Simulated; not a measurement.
The elements of this relaxed trial crystal are hidden behind letters.

```
lattice vectors (Å)
   2.3787   -4.4429    0.0000
   2.3787    4.4429    0.0000
   0.0000    0.0000    3.2323
fractional positions
X 0.0000 0.0000 0.5000
Z 0.7103 0.2897 0.5000
Z 0.2897 0.7103 0.5000
Z 0.5000 0.5000 0.0000
```

Computed with an electronic-structure code, DFT PBE, scalar-relativistic, plane waves, PAW. The final run on the 4-atom cell used 420 eV, a Γ-centred 12×12×14 mesh, 0.10 eV smearing and no spin polarisation.

* Space group: Cmmm (No. 65)
* Conventional cell: a = 4.757 Å, b = 8.886 Å, c = 3.232 Å
* Volume per atom: 17.08 Å³
* Density: 4.02 g/cm³
* Energy over the elements: +0.39 eV/atom
* Gap on the 12×12×14 mesh of the 4-atom cell: 0 eV (a metal)

Energies are uncorrected and count from the elements' standard states at the same level.

Question: X is a p-block element of period 4 and Z is a p-block element of period 3. Which elements are they?

Answer: X = Ge, Z = P, so the formula is GeP3. Density times volume gives a mean mass of 4.02 × 17.08/1.6605 = 41.3 u per atom, and this set has 41.4 u. Ge has 2 P at 2.57 Å, 8 P at 2.88–3.02 Å and 2 Ge at 3.23 Å; around P on a site of symmetry m2m lie 4 P at 2.47–2.48 Å, 1 Ge at 2.57 Å and 2 Ge at 3.02 Å; P on a site of symmetry mmm is surrounded by 4 P at 2.47 Å, 4 Ge at 2.88 Å and 2 P at 3.23 Å. Other sets within the hints have nearly the same mass, so mass alone doesn't settle it; this one was computed.

An odd number of electrons in the primitive cell allows no gap without spin; a larger cell or a magnetic state could open one. The cell is a metal run without spin; a magnetic state may lie lower. Symmetry constrained the relaxation, so the result can be a saddle point. Another cell of GeP3 relaxed alike, in R-3m (a cell as deposited in COD), lies 0.40 eV/atom lower, so this cell isn't the stable form at this level.

Wall-clock times, where recorded: PBE single point (4 atoms), 1.5 s; PBE cell relaxation (4 runs, 4 to 8 atoms), 6.8 s to 3.5 min each. They ran on one thread of Intel Xeon Platinum 8488C (Sapphire Rapids). Launch command: `dft run input.yaml --threads 1 --pin off --max-ram 2560MiB --backend cpu --events-out ev --progress --plain --runs-dir out`. Each time covers all that its run computed. The hosts were shared, so the times are rough. The program was a development build.
